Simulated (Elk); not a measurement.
# Ti2Pd (I4/mmm) in Elk: Wannier functions with PBEsol

Aim: the Wannier functions of Ti2Pd with PBEsol.

All numbers are computed with Elk 11.2.3 (patched build); they aren't measurements. Logs are shortened: lines on timing, memory, paths and dates and some standing lists are left out, and cuts for length are marked.

### Step 1. The structure

The structure is tetragonal, space group I4/mmm (No. 139). Conventional cell: a = 3.090 Å, b = 3.090 Å, c = 10.054 Å, α = 90.00°, β = 90.00°, γ = 90.00°. Pd (site symmetry 4/mmm) is surrounded by 8 Ti at 2.71 Å and 4 Pd at 3.09 Å. Ti (site symmetry 4mm) is surrounded by 4 Pd at 2.71 Å and 8 Ti at 2.84 to 3.09 Å.

### Step 2. Wannier functions, PBEsol

The input, elk_wannier.in:

```
tasks
  550

xctype
  22

rgkmax
  8.0

gmaxvr
  14.0

lmaxapw
  9

lmaxo
  8

nrmtscf
  1.5

nempty
  14

epspot
  1e-06

epsengy
  1e-05

maxscl
  120

stype
  3

swidth
  0.001837466

tshift
  .false.

seedname
  wannier

idxw90
  13-45

projw90
  .true.

lprojw90
  1 0 1 2 -1
  2 0 1 2 -1

num_iter
  1500

dis_num_iter
  600

xlwin
  conv_tol = 1e-9
  conv_window = 4
  num_print_cycles = 50
  dis_froz_max = 2.0
  dis_mix_ratio = 0.7

sppath
  './'

avec
  -2.91962686255 2.91962686255 9.49965322849
  2.91962686255 -2.91962686255 9.49965322849
  2.91962686255 2.91962686255 -9.49965322849

atoms
  2
  'Pd.in'
  1
  0.0000000000 0.0000000000 0.0000000000   0.000 0.000 0.000
  'Ti.in'
  2
  0.6600000000 0.6600000000 0.0000000000   0.000 0.000 0.000
  0.3400000000 0.3400000000 0.0000000000   0.000 0.000 0.000

ngridk
  7 7 7
```

The input, Pd.in:

```
 'Pd'                                       : spsymb
 'palladium'                                : spname
  -46.0000                                  : spzn
   193991.7927                              : spmass
  0.294884E-06    2.5500    40.2224    500    : rminsp, rmt, rmaxsp, nrmt
  14                                        : nstsp
   1   0   1   2.00000  T                   : nsp, lsp, ksp, occsp, spcore
   2   0   1   2.00000  T
   2   1   1   2.00000  T
   2   1   2   4.00000  T
   3   0   1   2.00000  T
   3   1   1   2.00000  T
   3   1   2   4.00000  T
   3   2   2   4.00000  T
   3   2   3   6.00000  T
   4   0   1   2.00000  F
   4   1   1   2.00000  F
   4   1   2   4.00000  F
   4   2   2   4.00000  F
   4   2   3   6.00000  F
   1                                        : apword
    0.1500   0  F                           : apwe0, apwdm, apwve
   0                                        : nlx
   6                                        : nlorb
   0   2                                    : lorbl, lorbord
    0.1500   0  F                           : lorbe0, lorbdm, lorbve
    0.1500   1  F
   1   2                                    : lorbl, lorbord
    0.1500   0  F                           : lorbe0, lorbdm, lorbve
    0.1500   1  F
   2   2                                    : lorbl, lorbord
    0.1500   0  F                           : lorbe0, lorbdm, lorbve
    0.1500   1  F
   0   2                                    : lorbl, lorbord
    0.1500   0  F                           : lorbe0, lorbdm, lorbve
   -3.1379   0  T
   1   2                                    : lorbl, lorbord
    0.1500   0  F                           : lorbe0, lorbdm, lorbve
   -1.8352   0  T
   2   2                                    : lorbl, lorbord
    0.1500   0  F                           : lorbe0, lorbdm, lorbve
   -0.1522   0  T
```

The input, Ti.in:

```
 'Ti'                                       : spsymb
 'titanium'                                 : spname
  -22.0000                                  : spzn
   87256.20317                              : spmass
  0.426401E-06    2.3500    49.1981    500    : rminsp, rmt, rmaxsp, nrmt
   9                                        : nstsp
   1   0   1   2.00000  T                   : nsp, lsp, ksp, occsp, spcore
   2   0   1   2.00000  T
   2   1   1   2.00000  T
   2   1   2   4.00000  T
   3   0   1   2.00000  F
   3   1   1   2.00000  F
   3   1   2   4.00000  F
   3   2   2   2.00000  F
   4   0   1   2.00000  F
   1                                        : apword
    0.1500   0  F                           : apwe0, apwdm, apwve
   0                                        : nlx
   5                                        : nlorb
   0   2                                    : lorbl, lorbord
    0.1500   0  F                           : lorbe0, lorbdm, lorbve
    0.1500   1  F
   1   2                                    : lorbl, lorbord
    0.1500   0  F                           : lorbe0, lorbdm, lorbve
    0.1500   1  F
   2   2                                    : lorbl, lorbord
    0.1500   0  F                           : lorbe0, lorbdm, lorbve
    0.1500   1  F
   0   2                                    : lorbl, lorbord
    0.1500   0  F                           : lorbe0, lorbdm, lorbve
   -2.2872   0  T
   1   2                                    : lorbl, lorbord
    0.1500   0  F                           : lorbe0, lorbdm, lorbve
   -1.4164   0  T
```

The input, elk_ground_state.in:

```
tasks
  0

xctype
  22

rgkmax
  8.0

gmaxvr
  14.0

lmaxapw
  9

lmaxo
  8

nrmtscf
  1.5

nempty
  14

epspot
  1e-06

epsengy
  1e-05

maxscl
  120

stype
  3

swidth
  0.001837466

tshift
  .false.

sppath
  './'

avec
  -2.91962686255 2.91962686255 9.49965322849
  2.91962686255 -2.91962686255 9.49965322849
  2.91962686255 2.91962686255 -9.49965322849

atoms
  2
  'Pd.in'
  1
  0.0000000000 0.0000000000 0.0000000000   0.000 0.000 0.000
  'Ti.in'
  2
  0.6600000000 0.6600000000 0.0000000000   0.000 0.000 0.000
  0.3400000000 0.3400000000 0.0000000000   0.000 0.000 0.000

ngridk
  7 7 7
```

The input, wannier.win:

```
length_unit = bohr
num_wann =        27
num_bands =       33
num_iter =     1500
dis_num_iter =      600

trial_step =   0.1000000000E-02

begin unit_cell_cart
bohr
  -2.919626863       2.919626863       9.499653228    
   2.919626863      -2.919626863       9.499653228    
   2.919626863       2.919626863      -9.499653228    
end unit_cell_cart

begin atoms_frac
 Pd   0.000000000       0.000000000       0.000000000    
 Ti -0.3400000000     -0.3400000000       0.000000000    
 Ti  0.3400000000      0.3400000000       0.000000000    
end atoms_frac

begin projections
 Pd:l=0;l=1;l=2
 Ti:l=0;l=1;l=2
end projections

mp_grid =      7     7     7

begin kpoints
   0.000000000       0.000000000       0.000000000    
  0.1428571429       0.000000000       0.000000000    
  0.2857142857       0.000000000       0.000000000    
  0.4285714286       0.000000000       0.000000000    
  0.1428571429      0.1428571429       0.000000000    
  0.2857142857      0.1428571429       0.000000000    
[... 335 lines left out ...]
  0.7142857143       0.000000000       0.000000000    
  0.5714285714       0.000000000       0.000000000    
end kpoints

  conv_tol = 1e-9
  conv_window = 4
  num_print_cycles = 50
  dis_froz_max = 2.0
  dis_mix_ratio = 0.7
```

Potentials or basis: APW+lo.

The run is started by

```bash
> export OMP_NUM_THREADS=4; cp elk_ground_state.in elk.in; elk; cp elk_wannier.in elk.in; elk; wannier90.x wannier
```

INFO.OUT:

```text
┌─────────────────────────┐
│ Elk code version 11.2.3 │
└─────────────────────────┘

All units are atomic (Hartree, Bohr, etc.)

┌─────────────────────────────────────────────────┐
│ Ground-state run starting from atomic densities │
└─────────────────────────────────────────────────┘

Lattice vectors :
  -2.919626863       2.919626863       9.499653228
   2.919626863      -2.919626863       9.499653228
   2.919626863       2.919626863      -9.499653228

Reciprocal lattice vectors :
  0.3530318432E-17   1.076025397      0.3307060351
   1.076025397      0.3530318432E-17  0.3307060351
   1.076025397       1.076025397     -0.8209295611E-17

Unit cell volume      :    323.9085748
Brillouin zone volume :   0.7658031702

Muffin-tin inner radius fraction :   0.1000000000E-01

Nuclei treated as point charges

Species : 1 (Pd)
 parameters loaded from : Pd.in
 name : palladium
 nuclear charge    :   -46.00000000
 electronic charge :    46.00000000
 atomic mass :    193991.7927
 muffin-tin radius :    2.550000000
 number of radial points in muffin-tin :    749
 inner part over the whole radius :   0.9852149146E-02
 number on inner part of muffin-tin    :    538
 approximate nuclear radius :   0.8586907259E-04
 number of mesh points to nuclear radius :    279
 atomic positions (lattice), magnetic fields (Cartesian) :
  1 :   0.00000000  0.00000000  0.00000000    0.00000000  0.00000000  0.00000000

Species : 2 (Ti)
 parameters loaded from : Ti.in
 name : titanium
 nuclear charge    :   -22.00000000
 electronic charge :    22.00000000
 atomic mass :    87256.20317
 muffin-tin radius :    2.350000000
 number of radial points in muffin-tin :    749
 inner part over the whole radius :   0.9845353506E-02
 number on inner part of muffin-tin    :    532
 approximate nuclear radius :   0.6805665174E-04
 number of mesh points to nuclear radius :    258
 atomic positions (lattice), magnetic fields (Cartesian) :
  1 :  -0.34000000 -0.34000000  0.00000000    0.00000000  0.00000000  0.00000000
  2 :   0.34000000  0.34000000  0.00000000    0.00000000  0.00000000  0.00000000

Total number of atoms per unit cell :    3
Total muffin-tin volume :    178.1790925
 ratio of muffin-tin to unit cell volume :   0.5500906935

Spin treatment :
 spin-unpolarised

Number of Bravais lattice symmetries :   16
Number of crystal symmetries         :   16
Crystal has inversion symmetry
Real symmetric eigensolver will be used

k-point grid :      7     7     7
k-point offset :    0.000000000       0.000000000       0.000000000
k-point set is reduced with full crystal symmetry group
Total number of k-points :       40

Muffin-tin radius times maximum |G+k| :    8.000000000
 using average radius
Maximum |G+k| for APW functions       :    3.310344828
Maximum (1/2)|G+k|²                   :    5.479191439
Maximum |G| for potential and density :    14.00000000
Constant for pseudocharge density :    9
 order of it for each species :   16  16
 order of it for pair densities of each species (exact exchange by exxq0 0: 18) :   14  12
Radial integration step length :    1

G-vector grid sizes :     48    48    48
Number of G-vectors :    14991

Maximum angular momentum used for
 APW functions            :    9
 outer part of muffin-tin :    8
 inner part of muffin-tin :    2

Total nuclear charge    :   -90.00000000
Total core charge       :    48.00000000
Total valence charge    :    42.00000000
Total excess charge     :    0.000000000
Total electronic charge :    90.00000000

Effective Wigner radius, rₛ :   0.9506714292

Number of empty states         :     42
Total number of valence states :     64
Total number of core states    :     48

Third-order local-orbitals added for an l without core states : T
Total number of local-orbitals :     54

Exchange-correlation functional :     22     0     0
 PBEsol, Phys. Rev. Lett. 100, 136406 (2008)
 gradient requirement :    1
 generalised gradient approximation (GGA)
[... 18 lines left out ...]

Energies :
 Fermi                       :     0.24081339389992
 sum of occupied eigenvalues :     -4010.5653603543
 electron kinetic            :      6963.2629801419
 core electron kinetic       :      6679.0198690545
 Coulomb                     :     -13488.392158468
 Coulomb potential           :     -10744.847199254
 nuclear-nuclear             :     -862.59218703066
 electron-nuclear            :     -14532.144418002
 Madelung                    :     -8115.9685588411
 xc potential                :     -228.98114124179
 exchange                    :     -217.44470296741
 correlation                 :     -4.9634323671852
 electron entropic           :    -0.53545994637155E-03
 total energy                :     -6747.5378491209

Density of states at Fermi energy :    45.92933456
 (states/Hartree/unit cell)
[... 6 lines left out ...]
Charges :
 core                        :    48.00000000
 valence                     :    42.00000000
 interstitial                :    5.574046727
 muffin-tins (core leakage)
  species : 1 (Pd)
   atom 1                    :    41.66954432     ( -0.2353365360E-05)
  species : 2 (Ti)
   atom 1                    :    21.37820448     ( -0.7528589610E-06)
   atom 2                    :    21.37820448     ( -0.7528589610E-06)
 total in muffin-tins        :    84.42595327
 total calculated charge     :    90.00020250
 total charge                :    90.00000000
 error                       :   0.2024992346E-03

┌─────────────────┐
│ Loop number : 2 │
└─────────────────┘

Energies :
 Fermi                       :     0.24289000186577
 sum of occupied eigenvalues :     -4011.1150481458
 electron kinetic            :      6967.1068601123
 core electron kinetic       :      6680.4972758359
 Coulomb                     :     -13491.365374711
 Coulomb potential           :     -10741.018564247
 nuclear-nuclear             :     -862.59218703066
 electron-nuclear            :     -14541.993126707
 Madelung                    :     -8120.8560925871
 xc potential                :     -237.20334401091
 exchange                    :     -217.54873569424
 correlation                 :     -4.9646409664701
 electron entropic           :    -0.55021610711317E-03
 total energy                :     -6746.7724414752

Density of states at Fermi energy :    45.68962650
 (states/Hartree/unit cell)
[... 6 lines left out ...]
Charges :
 core                        :    48.00000000
 valence                     :    42.00000000
 interstitial                :    5.501698205
 muffin-tins (core leakage)
  species : 1 (Pd)
   atom 1                    :    42.14644381     ( -0.2353442781E-05)
  species : 2 (Ti)
   atom 1                    :    21.17592899     ( -0.7528573551E-06)
   atom 2                    :    21.17592899     ( -0.7528573551E-06)
 total in muffin-tins        :    84.49830179
 total calculated charge     :    90.00019293
 total charge                :    90.00000000
 error                       :   0.1929339614E-03

RMS change in Kohn-Sham potential (target) :   0.9198030832     (  0.1000000000E-05)
Absolute change in total energy (target)   :   0.7654076457     (  0.1000000000E-04)

[... 17 loops left out; their totals and residuals stand in TOTENERGY.OUT and RMSDVS.OUT ...]

┌──────────────────┐
│ Loop number : 20 │
└──────────────────┘

Energies :
 Fermi                       :     0.32696968281826
 sum of occupied eigenvalues :     -4009.0691014120
 electron kinetic            :      6989.1664183209
 core electron kinetic       :      6678.6090392511
 Coulomb                     :     -13515.420384476
 Coulomb potential           :     -10704.152909985
 nuclear-nuclear             :     -862.59218703066
 electron-nuclear            :     -14627.863178690
 Madelung                    :     -8163.3439294836
 xc potential                :     -294.08260974814
 exchange                    :     -219.17385091337
 correlation                 :     -4.9777221594082
 electron entropic           :    -0.68134536502675E-03
 total energy                :     -6750.4062205733

Density of states at Fermi energy :    64.26859551
 (states/Hartree/unit cell)
[... 6 lines left out ...]
Charges :
 core                        :    48.00000000
 valence                     :    42.00000000
 interstitial                :    4.380583572
 muffin-tins (core leakage)
  species : 1 (Pd)
   atom 1                    :    45.15374206     ( -0.2354032294E-05)
  species : 2 (Ti)
   atom 1                    :    20.23283718     ( -0.7528928077E-06)
   atom 2                    :    20.23283718     ( -0.7528928077E-06)
 total in muffin-tins        :    85.61941643
 total calculated charge     :    90.00013832
 total charge                :    90.00000000
 error                       :   0.1383150594E-03

RMS change in Kohn-Sham potential (target) :   0.1769637872E-07 (  0.1000000000E-05)
Absolute change in total energy (target)   :   0.5884287930E-05 (  0.1000000000E-04)

Convergence targets achieved

┌──────────────────┐
│ Loop number : 21 │
└──────────────────┘

Energies :
 Fermi                       :     0.32696967909258
 sum of occupied eigenvalues :     -4009.0691014511
 electron kinetic            :      6989.1664179460
 core electron kinetic       :      6678.6090393510
 Coulomb                     :     -13515.420384171
 Coulomb potential           :     -10704.152910370
 nuclear-nuclear             :     -862.59218703066
 electron-nuclear            :     -14627.863177692
 Madelung                    :     -8163.3439289859
 xc potential                :     -294.08260902685
 exchange                    :     -219.17385089529
 correlation                 :     -4.9777221592379
 electron entropic           :    -0.68134536087983E-03
 total energy                :     -6750.4062206249

Density of states at Fermi energy :    64.26859522
 (states/Hartree/unit cell)
[... 6 lines left out ...]
Charges :
 core                        :    48.00000000
 valence                     :    42.00000000
 interstitial                :    4.380583573
 muffin-tins (core leakage)
  species : 1 (Pd)
   atom 1                    :    45.15374202     ( -0.2354031729E-05)
  species : 2 (Ti)
   atom 1                    :    20.23283721     ( -0.7528941808E-06)
   atom 2                    :    20.23283721     ( -0.7528941808E-06)
 total in muffin-tins        :    85.61941643
 total calculated charge     :    90.00013832
 total charge                :    90.00000000
 error                       :   0.1383150636E-03

┌──────────────────────────────┐
│ Self-consistent loop stopped │
└──────────────────────────────┘

Wrote STATE.OUT
```

Wall time 27 min (4 threads of Arm Neoverse N1, shared host); peak memory 0.15 GiB.

What came out:

| Item | Value |
| --- | --- |
| Free energy | -183687.9110 eV |
| Band gap on the k mesh | none (metal or under the smearing width) |
| Total Wannier spread | 41.83 Å² over 27 functions |
| Density of states at the Fermi level | 2.36 states/eV per cell |

Levels at points of the mesh, in eV from the Fermi level:
| k point | band 19 | band 20 | band 21 | band 22 | band 23 | band 24 |
| --- | --- | --- | --- | --- | --- | --- |
| (0.00, 0.00, 0.00) | -2.60 | -1.43 | 0.86 | 1.11 | 1.23 | 1.23 |

Wannier centres (Å) and spreads (Å²):
```
function       x       y       z  spread
       1  -0.292  -0.499  -0.753   2.179
       2  -0.783  -0.096   0.839   2.002
       3   0.911   0.065   0.151   2.218
       4   0.074   0.350  -0.236   3.165
       5  -0.025   0.000  -0.009   0.692
       6   0.051  -0.006  -0.026   0.748
       7  -0.005   0.022   0.028   0.707
       8  -0.033  -0.020  -0.001   0.676
       9  -0.009   0.000   0.000   0.701
      10  -0.883  -0.274  -2.026   2.102
      11  -0.340  -0.237  -4.681   2.670
      12   1.604   0.157  -3.163   4.269
      13  -0.723   1.493  -3.153   2.083
      14  -0.008  -0.007  -3.413   0.664
      15   0.022   0.000  -3.442   0.679
      16  -0.004   0.015  -3.437   0.680
      17  -0.002   0.001  -3.415   0.733
      18  -0.003  -0.001  -3.418   0.642
      19  -0.117  -0.657   2.150   4.404
      20  -0.217  -0.043   4.855   2.548
      21   1.491  -0.646   3.126   2.028
      22  -0.841   1.183   3.102   1.805
      23  -0.007  -0.009   3.414   0.669
      24   0.016  -0.003   3.437   0.682
      25   0.002   0.023   3.443   0.688
      26  -0.011  -0.006   3.415   0.744
      27   0.006  -0.006   3.418   0.651
```

Caveat: the k mesh is coarse (spacing up to 0.41 Å⁻¹), so the values aren't converged; the spread hadn't reached its minimum.
